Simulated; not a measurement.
# ScAs (Fm-3m): further runs

The runs below take ScAs through relaxation of cell and atoms, with BLYP+D3(BJ), BLYP+D4.

All numbers are computed with an electronic-structure code; they aren't measurements. Logs are shortened: lines on timing, memory, paths and dates and some standing lists are left out, and cuts for length are marked.

## 1. The crystal as given

Symmetry: Fm-3m, No. 225, cubic system. Conventional cell: a = 5.464 Å, b = 5.464 Å, c = 5.464 Å, α = 90.00°, β = 90.00°, γ = 90.00°. Around As (site symmetry m-3m) lie 6 Sc at 2.73 Å. Sc (site symmetry m-3m) has 6 As at 2.73 Å as nearest neighbours.

## 2. Relaxation of cell and atoms, BLYP+D3(BJ)

File input.yaml:

```yaml
crystal:
  lattice:
    - [0.0, 2.732, 2.732]
    - [2.732, 0.0, 2.732]
    - [2.732, 2.732, 0.0]
  atoms:
    - { symbol: As, position: [0.5, 0.5, 0.5] }
    - { symbol: Sc, position: [0.0, 0.0, 0.0] }
hamiltonian:
  xc: blyp
  pseudopotentials: { kind: paw }
  dispersion: d3bj
kpoints:
  mp_grid: { grid: [8, 8, 8] }
scf:
  occupations: { method: fermi_dirac, width: 0.05 }
output:
  forces: true
  stress: true
relax:
  f_tol: 0.01
  max_steps: 40
  cell: { stress_tol: 0.05 }
```

Potentials or basis: built-in PAW.

Run with:

```bash
$ dft run input.yaml --threads 2 --pin off --max-ram 5632MiB --backend cpu --events-out ev --progress --plain --runs-dir out
```

Standard output:

```text
Warning: RAYON_NUM_THREADS=2 ignored (pool sized by the plan → 2); use --threads N
Engine: dft, x86_64-unknown-linux-gnu
Pseudopotentials: kind: paw
Pseudopotential: As, paw, valence charge 15, recommended cutoff 420 eV (normal), As.paw
Pseudopotential: Sc, paw, valence charge 11, recommended cutoff 420 eV (normal), Sc.paw
Functional definition: BLYP
  parameter beta = 0.0042
  parameter a = 0.04918
  parameter b = 0.132
  parameter c = 0.2533
  parameter d = 0.349
  exchange = b88_x(beta = beta)
  correlation = lyp_c(a = a, b = b, c = c, d = d)
Crystal: 2 atoms, lattice volume = 40.782 Å³
Basis set: ecut = 420 eV, 821 PW (Γ), exchange–correlation on 54×54×54 points (8 copies of the dense FFT grid, shifted against one another)
Bands: 17, of which v1, the nominal top of the filled ones, is band 13 counted from 1 (12 counted from 0)
Symmetry: 48 space group operations
Space group: Fm-3m (ITA 225), of the structure as read, at distance tolerance 3.4e-5 Å
k-points: 29 of 512
Non-local potential: As, projectors of the file, l = 0: 2, l = 1: 2, l = 2: 3, l = 3: 1
Non-local potential: Sc, projectors of the file, l = 0: 3, l = 1: 2, l = 2: 3, l = 3: 1
PAW form: soft (Blöchl's): semilocal exchange-correlation on the pseudo side does not see the compensation charge
PAW frozen core: As, regenerated for the run's functional, and the local potential with it (the file was generated under x = pbe(κ = 0.804, μ = 0.2195149727645171), c = pbe(β = 0.06672455060314922))
PAW frozen core: Sc, regenerated for the run's functional, and the local potential with it (the file was generated under x = pbe(κ = 0.804, μ = 0.2195149727645171), c = pbe(β = 0.06672455060314922))
PAW one-centre angular grid: As, 590 points (default); XC on 64 Gauss nodes
PAW one-centre angular grid: Sc, 590 points (default); XC on 64 Gauss nodes
Initial density: superposition of atomic densities (neutral atoms: chi_scale 0, normalization atom), corrected by the library's trained network
Initial wavefunctions: pseudopotential atomic-orbital guess
Functional: x = b88, c = lyp
SCF iter   1: F=—  HF=-7013.459587 eV  |F-HF|=—  |Δ(HF+E_count)|=         —  Δρ=8.59e-3  dr2=3.95e-2  ethr=1.77e-3  ⟨swp⟩=4.9  Hψ=2056  notcnv=0
preconditioner: auto → none  [insulator: Δε(μ)=0.308 eV  Ē_g=6.751 eV  σ=0.050 eV  W_gap=0.55  n_scr=14 (ndim 8)  ℏωp=16.4 eV  f_vac=0.000  D(μ)=0.28/eV (n_scr^D=0)  ε∞_Penn≈6.9]
SCF iter   2: F=—  HF=-7013.446163 eV  |F-HF|=—  |Δ(HF+E_count)|=   1.34e-2  Δρ=2.56e-3  dr2=2.94e-3  ethr=1.52e-4  ⟨swp⟩=2.0  Hψ=932  notcnv=0
SCF iter   3: F=—  HF=-7013.445435 eV  |F-HF|=—  |Δ(HF+E_count)|=   7.29e-4  Δρ=4.64e-4  dr2=7.66e-5  ethr=1.13e-5  ⟨swp⟩=2.0  Hψ=840  notcnv=0
SCF iter   4: F=—  HF=-7013.445435 eV  |F-HF|=—  |Δ(HF+E_count)|=   5.21e-7  Δρ=1.75e-4  dr2=7.39e-6  ethr=2.95e-7  ⟨swp⟩=2.0  Hψ=840  notcnv=0
SCF iter   5: F=—  HF=-7013.445442 eV  |F-HF|=—  |Δ(HF+E_count)|=   6.51e-6  Δρ=2.42e-5  dr2=1.29e-7  ethr=2.84e-8  ⟨swp⟩=2.0  Hψ=602  notcnv=0
SCF iter   6: F=-7013.445442 eV  HF=-7013.445442 eV  |F-HF|=1.03e-8  |Δ(HF+E_count)|=   2.66e-7  Δρ=4.54e-6  dr2=5.07e-9  ethr=3.85e-10  ⟨swp⟩=4.0  Hψ=1473  notcnv=0
SCF 1 converged in 6 iterations: F = -7013.445442 eV  dr2 = 5.07e-9
relax step   1: F+E_penalty+E_count = -7013.44544208 eV  Δ(F+E_penalty+E_count) = +0.000e0 eV  max|allowed force component| = 1.906e-30 eV/Å  Δτ_max = 0.0000 Å  P = -3.693 GPa  Ω = 40.782 Å³  (6 SCF iters, dr2 threshold 1.00e-7 eV, accepted)
Crystal: 2 atoms, lattice volume = 37.931 Å³
Basis set: ecut = 420 eV, 725 PW (Γ), exchange–correlation on 54×54×54 points (8 copies of the dense FFT grid, shifted against one another)
Initial density: handed on by an earlier stage of this run
Initial wavefunctions: those handed on with the density
iter 1 solved again at ethr=4.04e-5 eV; its pass at ethr=3.10e-3 eV (dr2=1.05e-2 eV) is discarded
SCF iter   1: F=—  HF=-7013.457818 eV  |F-HF|=—  |Δ(HF+E_count)|=         —  Δρ=4.19e-3  dr2=1.06e-2  ethr=4.04e-5  ⟨swp⟩=1.0  Hψ=2842  notcnv=0
preconditioner: auto → Kerker (q_TF=auto, 2.562 Å⁻¹)  [metal: Δε(μ)=0.179 eV  Ē_g=7.031 eV  σ=0.050 eV  W_gap=0.48  n_scr=14 (ndim 8)  ℏωp=17.1 eV  f_vac=0.000  D(μ)=0.31/eV (n_scr^D=0)]
SCF iter   2: F=—  HF=-7013.455562 eV  |F-HF|=—  |Δ(HF+E_count)|=   2.26e-3  Δρ=1.66e-3  dr2=1.35e-3  ethr=4.04e-5  ⟨swp⟩=2.0  Hψ=664  notcnv=0
SCF iter   3: F=—  HF=-7013.455235 eV  |F-HF|=—  |Δ(HF+E_count)|=   3.27e-4  Δρ=7.97e-4  dr2=2.14e-4  ethr=5.19e-6  ⟨swp⟩=2.5  Hψ=716  notcnv=0
SCF iter   4: F=—  HF=-7013.455253 eV  |F-HF|=—  |Δ(HF+E_count)|=   1.83e-5  Δρ=2.36e-4  dr2=2.98e-5  ethr=8.25e-7  ⟨swp⟩=2.0  Hψ=825  notcnv=0
SCF iter   5: F=—  HF=-7013.455246 eV  |F-HF|=—  |Δ(HF+E_count)|=   6.54e-6  Δρ=1.09e-4  dr2=5.65e-6  ethr=1.14e-7  ⟨swp⟩=2.0  Hψ=838  notcnv=0
SCF iter   6: F=-7013.455249 eV  HF=-7013.455249 eV  |F-HF|=8.30e-8  |Δ(HF+E_count)|=   2.68e-6  Δρ=2.09e-5  dr2=1.62e-7  ethr=7.69e-10  ⟨swp⟩=3.0  Hψ=1838  notcnv=0
SCF 2 converged in 6 iterations: F = -7013.455249 eV  dr2 = 1.62e-7
[... 14 lines left out ...]
Crystal: 2 atoms, lattice volume = 39.100 Å³
iter 1 solved again at ethr=3.18e-8 eV; its pass at ethr=3.10e-3 eV (dr2=8.28e-6 eV) is discarded
SCF iter   1: F=—  HF=-7013.465868 eV  |F-HF|=—  |Δ(HF+E_count)|=         —  Δρ=1.06e-4  dr2=7.16e-6  ethr=3.18e-8  ⟨swp⟩=2.1  Hψ=2688  notcnv=0
preconditioner: auto → none  [insulator: Δε(μ)=0.198 eV  Ē_g=6.936 eV  σ=0.050 eV  W_gap=0.51  n_scr=14 (ndim 8)  ℏωp=16.8 eV  f_vac=0.000  D(μ)=0.28/eV (n_scr^D=0)  ε∞_Penn≈6.9]
SCF iter   2: F=—  HF=-7013.465867 eV  |F-HF|=—  |Δ(HF+E_count)|=   1.33e-6  Δρ=3.46e-5  dr2=7.08e-7  ethr=2.75e-8  ⟨swp⟩=2.0  Hψ=539  notcnv=0
iter 3 did not close the SCF: its close was put off for the readings that it lacked (scf_convergence_deferred on its scf_iter line)
SCF iter   3: F=-7013.465867 eV  HF=-7013.465867 eV  |F-HF|=2.55e-9  |Δ(HF+E_count)|=   1.16e-7  Δρ=6.59e-6  dr2=1.00e-8  ethr=2.72e-9  ⟨swp⟩=2.2  Hψ=623  notcnv=0
iter 4 did not close the SCF: its close was put off for the readings that it lacked (scf_convergence_deferred on its scf_iter line)
SCF iter   4: F=-7013.465867 eV  HF=-7013.465867 eV  |F-HF|=1.68e-9  |Δ(HF+E_count)|=   6.58e-9  Δρ=1.05e-6  dr2=4.25e-10  ethr=3.86e-11  ⟨swp⟩=2.0  Hψ=851  notcnv=0
iter 5 did not close the SCF: its close was put off for the readings that it lacked (scf_convergence_deferred on its scf_iter line)
SCF iter   5: F=-7013.465867 eV  HF=-7013.465867 eV  |F-HF|=1.46e-11  |Δ(HF+E_count)|=  6.98e-10  Δρ=3.95e-7  dr2=2.45e-11  ethr=1.63e-12  ⟨swp⟩=2.0  Hψ=840  notcnv=0
SCF iter   6: F=-7013.465867 eV  HF=-7013.465867 eV  |F-HF|=2.73e-12  |Δ(HF+E_count)|=  2.55e-11  Δρ=7.79e-8  dr2=3.54e-12  ethr=1.00e-12  ⟨swp⟩=1.0  Hψ=1109  notcnv=0
SCF 4 converged in 6 iterations: F = -7013.465867 eV  dr2 = 3.54e-12
relax step   4: F+E_penalty+E_count = -7013.46586659 eV  Δ(F+E_penalty+E_count) = -5.394e-5 eV  max|allowed force component| = 7.626e-30 eV/Å  Δτ_max = 0.0000 Å  P = -0.008 GPa  Ω = 39.100 Å³  energy of the carried Pulay correction = +3.029e-4 eV  (6 SCF iters, dr2 threshold 7.95e-8 eV, accepted)
Initial wavefunctions: pseudopotential atomic-orbital guess (no wavefunctions were taken with the density)
iter 1 solved again at ethr=2.26e-8 eV; its pass at ethr=3.10e-3 eV (dr2=5.87e-6 eV) is discarded
SCF iter   1: F=—  HF=-7013.465575 eV  |F-HF|=—  |Δ(HF+E_count)|=         —  Δρ=4.64e-5  dr2=1.21e-7  ethr=2.26e-8  ⟨swp⟩=3.1  Hψ=3475  notcnv=0
preconditioner: auto → none  [insulator: Δε(μ)=0.199 eV  Ē_g=6.938 eV  σ=0.050 eV  W_gap=0.51  n_scr=14 (ndim 8)  ℏωp=16.8 eV  f_vac=0.000  D(μ)=0.28/eV (n_scr^D=0)  ε∞_Penn≈6.9]
SCF iter   2: F=—  HF=-7013.465577 eV  |F-HF|=—  |Δ(HF+E_count)|=   1.76e-6  Δρ=2.47e-5  dr2=4.46e-8  ethr=4.66e-10  ⟨swp⟩=2.0  Hψ=840  notcnv=0
SCF iter   3: F=—  HF=-7013.465577 eV  |F-HF|=—  |Δ(HF+E_count)|=   7.94e-8  Δρ=7.61e-6  dr2=3.94e-9  ethr=1.71e-10  ⟨swp⟩=2.0  Hψ=608  notcnv=0
SCF iter   4: F=—  HF=-7013.465577 eV  |F-HF|=—  |Δ(HF+E_count)|=   9.26e-9  Δρ=9.11e-7  dr2=6.65e-11  ethr=1.51e-11  ⟨swp⟩=2.0  Hψ=840  notcnv=0
iter 5 did not close the SCF: its close was put off for the readings that it lacked (scf_convergence_deferred on its scf_iter line)
SCF iter   5: F=-7013.465577 eV  HF=-7013.465577 eV  |F-HF|=3.64e-12  |Δ(HF+E_count)|=  1.96e-10  Δρ=8.39e-8  dr2=1.33e-12  ethr=1.00e-12  ⟨swp⟩=2.0  Hψ=590  notcnv=0
SCF iter   6: F=-7013.465577 eV  HF=-7013.465577 eV  |F-HF|=9.09e-13  |Δ(HF+E_count)|=  5.46e-12  Δρ=1.12e-8  dr2=3.05e-14  ethr=1.00e-12  ⟨swp⟩=3.0  Hψ=1855  notcnv=0
SCF 5 converged in 6 iterations: F = -7013.465577 eV  dr2 = 3.05e-14
relax step   5: F+E_penalty+E_count = -7013.46557693 eV  Δ(F+E_penalty+E_count) = +2.897e-4 eV  max|allowed force component| = 7.626e-30 eV/Å  Δτ_max = 0.0000 Å  P = -0.011 GPa  Ω = 39.100 Å³  stress off target by 1.08e-2 GPa  SCF on the basis re-selected at this cell (its energy is not comparable with the rows above)  (6 SCF iters)
basis re-selected at this cell: Δ(F+E_penalty+E_count) = +2.897e-4 eV, ΔP = -0.003 GPa vs the last step (what re-selecting the basis moved, of the pressure what is left beyond the Pulay correction that the steps carried, after the strain that the cell walked since its last selection, with what the two solves' SCF thresholds leave and, on support functions, any second-order correction that the steps lacked; it is no measure of the basis error at this ecutwfc). This SCF's stress stands 1.08e-2 GPa from its target on what of the cell is left free (relax.cell.stress_tol is 5.00e-2 GPa) and its largest allowed force component is 7.63e-30 eV/Å (relax.f_tol is 1.00e-2 eV/Å): within both
SCF converged after 6 iterations
Free energy (F): -7013.465577 eV
Harris-Foulkes:  -7013.465577 eV  (|F-HF|=9.09e-13)
Internal energy: -7013.463383 eV  (E = F + TS)
E sigma→0 (E₀):  -7013.464480 eV
Entropy (-TS):   -0.002194 eV (-1.097 meV/atom)
Fermi energy:    12.089027 eV
--- Per-component energies (eV) ---
  E_band       = -333.811922
  E_kinetic    = 370.194051
  E_local      = -2369.877822  (includes V_loc(G=0)·N_el)
  E_nonlocal   = -590.889057
  E_hartree    = 1173.910613
  E_xc         = -183.592118
  E_vxc        = -208.197537  (∫ρ·V_xc dr)
  E_paw        = -2810.748109  (= ΣΔE_a)
  E_vpaw       = 117.137188  (= ΣTr[D̂ρ^β])
  E_aug_tail   = 0.000020  (compensation charges beyond the density's cutoff)
  E_ewald      = -2600.446101
  E_disp       = -2.228016  (pairwise vdW)
  E_core_change = 0.213155  (= ΣΔE_core)
  E_smearing   = -0.002194  (= −TS)
  E_closure    = -0.000000  (closes the sum)
  Σ components = -7013.465577   (vs F -7013.465577, Δ=0.00e0)
--- Forces (eV/Å), atoms counted from 1 ---
  atom   1  As     0.00000000    -0.00000000    -0.00000000
  atom   2  Sc    -0.00000000     0.00000000    -0.00000000
  max |Σ_I F_I| component: 5.78e-30 eV/Å
--- Stress (GPa, compression-positive) ---
       -0.010801      -0.000000      -0.000000
       -0.000000      -0.010801      -0.000000
       -0.000000      -0.000000      -0.010801
  P = ⅓ Tr σ = -0.0108 GPa (-0.108 kbar)
--- Relaxed structure (4 steps of the walk, 4 accepted, 1 SCFs on fresh bases) ---
  F+E_penalty+E_count = -7013.46557693 eV   max|allowed force component| = 7.626e-30 eV/Å   (the final SCF, on the basis selected at the relaxed cell)
  cell:  # Å, volume = 39.0997 Å³
    - [-7.897826650988163e-34, 2.6938971704645334, 2.6938971704645334]
    - [2.6938971704645334, -2.369355889440918e-33, 2.6938971704645334]
    - [2.6938971704645334, 2.6938971704645334, -1.5286905513133642e-34]
  atoms:
    - { symbol: As, position: [0.49999999999999994, 0.49999999999999994, 0.49999999999999994] }
    - { symbol: Sc, position: [-7.343254119174367e-37, -1.064771847305818e-35, -1.1382043884992899e-35] }
```

It took 3.4 s on 2 threads of Intel Xeon Platinum 8259CL at 2.50GHz (Skylake/Cascade Lake), shared host; peak memory 0.38 GiB.

Results:

- Free energy: -7013.4656 eV
- Relaxed volume: 19.55 Å³/atom
- Relaxed cell: a = 3.810 Å, b = 3.810 Å, c = 3.810 Å, α = 60.00°, β = 60.00°, γ = 60.00°
- Space group after relaxing (to 0.05 Å): Fm-3m (No. 225)
- Energy gained by relaxing: 10.1 meV/atom
- Ionic steps: 5
- Pressure after relaxing: 0.0 GPa

Step by step:
```
step  energy change (eV)  largest force (eV/Å)  volume (Å³)
   1              0.0000                0.0000        40.78
   2             -0.0098                0.0000        37.93
   3             -0.0204                0.0000        39.17
   4             -0.0204                0.0000        39.10
   5             -0.0201                0.0000        39.10
```

Final structure:
```
As Sc
1.0
     0.00000    2.69390    2.69390
     2.69390    0.00000    2.69390
     2.69390    2.69390    0.00000
As Sc
1 1
Direct
  0.50000 0.50000 0.50000
  0.00000 0.00000 0.00000
```

Caveat: the plane-wave basis is chosen anew once the cell has moved, so the energies of steps on either side of that aren't comparable; the PAW data sets come from PBE, with cores solved anew for the run's functional, which leaves a small shift of forces and pressure.

## 3. Relaxation of cell and atoms, BLYP+D4

input.yaml, as its differences from that of step 2:

```diff
@@ -11,3 +11,3 @@
   pseudopotentials: { kind: paw }
-  dispersion: d3bj
+  dispersion: d4
 kpoints:
```

Potentials or basis: built-in PAW.

Run with:

```bash
$ dft run input.yaml --threads 2 --pin off --max-ram 5632MiB --backend cpu --events-out ev --progress --plain --runs-dir out
```

Standard output:

```text
Warning: RAYON_NUM_THREADS=2 ignored (pool sized by the plan → 2); use --threads N
Engine: dft, x86_64-unknown-linux-gnu
Pseudopotentials: kind: paw
Pseudopotential: As, paw, valence charge 15, recommended cutoff 420 eV (normal), As.paw
Pseudopotential: Sc, paw, valence charge 11, recommended cutoff 420 eV (normal), Sc.paw
Functional definition: BLYP
  parameter beta = 0.0042
  parameter a = 0.04918
  parameter b = 0.132
  parameter c = 0.2533
  parameter d = 0.349
  exchange = b88_x(beta = beta)
  correlation = lyp_c(a = a, b = b, c = c, d = d)
Crystal: 2 atoms, lattice volume = 40.782 Å³
Basis set: ecut = 420 eV, 821 PW (Γ), exchange–correlation on 54×54×54 points (8 copies of the dense FFT grid, shifted against one another)
Bands: 17, of which v1, the nominal top of the filled ones, is band 13 counted from 1 (12 counted from 0)
Symmetry: 48 space group operations
Space group: Fm-3m (ITA 225), of the structure as read, at distance tolerance 3.4e-5 Å
k-points: 29 of 512
Non-local potential: As, projectors of the file, l = 0: 2, l = 1: 2, l = 2: 3, l = 3: 1
Non-local potential: Sc, projectors of the file, l = 0: 3, l = 1: 2, l = 2: 3, l = 3: 1
PAW form: soft (Blöchl's): semilocal exchange-correlation on the pseudo side does not see the compensation charge
[... 80 lines left out ...]
  E_vpaw       = 117.123095  (= ΣTr[D̂ρ^β])
  E_aug_tail   = 0.000020  (compensation charges beyond the density's cutoff)
  E_ewald      = -2574.326262
  E_disp       = -1.517322  (pairwise vdW)
  E_core_change = 0.213155  (= ΣΔE_core)
  E_smearing   = -0.002177  (= −TS)
  E_closure    = 0.000000  (closes the sum)
  Σ components = -7012.811377   (vs F -7012.811377, Δ=0.00e0)
--- Forces (eV/Å), atoms counted from 1 ---
  atom   1  As     0.00000000    -0.00000000     0.00000000
  atom   2  Sc    -0.00000000     0.00000000     0.00000000
  max |Σ_I F_I| component: 4.47e-30 eV/Å
--- Stress (GPa, compression-positive) ---
       -0.015113      -0.000000      -0.000000
       -0.000000      -0.015113      -0.000000
       -0.000000       0.000000      -0.015113
  P = ⅓ Tr σ = -0.0151 GPa (-0.151 kbar)
--- Relaxed structure (3 steps of the walk, 3 accepted, 1 SCFs on fresh bases) ---
  F+E_penalty+E_count = -7012.81137745 eV   max|allowed force component| = 6.705e-30 eV/Å   (the final SCF, on the basis selected at the relaxed cell)
  cell:  # Å, volume = 40.3019 Å³
    - [-1.1974124277304636e-33, 2.7212302102056944, 2.7212302102056944]
    - [2.7212302102056944, -8.407386481414808e-34, 2.7212302102056944]
    - [2.7212302102056944, 2.7212302102056944, -5.095598304266445e-35]
  atoms:
    - { symbol: As, position: [0.49999999999999994, 0.49999999999999994, 0.49999999999999994] }
    - { symbol: Sc, position: [3.304464353704959e-36, -3.0290923242299205e-36, -3.7634177361638454e-36] }
```

Run time: 3.2 s. Hardware: 2 threads of Intel Xeon Platinum 8259CL at 2.50GHz (Skylake/Cascade Lake), shared host; peak memory 0.41 GiB.

What came out:

```yaml
Free_energy: -7012.8114 eV
Relaxed_volume: 20.15 Å³/atom
Relaxed_cell: a = 3.848 Å, b = 3.848 Å, c = 3.848 Å, α = 60.00°, β = 60.00°, γ = 60.00°
Space_group_after_relaxing_to_0.05_Å: Fm-3m (No. 225)
Energy_gained_by_relaxing: 0.8 meV/atom
Ionic_steps: 4
Pressure_after_relaxing: 0.0 GPa
```

Step by step:
| step | energy change (eV) | largest force (eV/Å) | volume (Å³) |
| --- | --- | --- | --- |
| 1 | 0.0000 | 0.0000 | 40.78 |
| 2 | -0.0009 | 0.0000 | 39.95 |
| 3 | -0.0017 | 0.0000 | 40.30 |
| 4 | -0.0016 | 0.0000 | 40.30 |

Final structure:
```
As Sc
1.0
     0.00000    2.72123    2.72123
     2.72123    0.00000    2.72123
     2.72123    2.72123    0.00000
As Sc
1 1
Direct
  0.50000 0.50000 0.50000
  0.00000 0.00000 0.00000
```

Caveat: the plane-wave basis is chosen anew once the cell has moved, so the energies of steps on either side of that aren't comparable; the PAW data sets come from PBE, with cores solved anew for the run's functional, which leaves a small shift of forces and pressure.
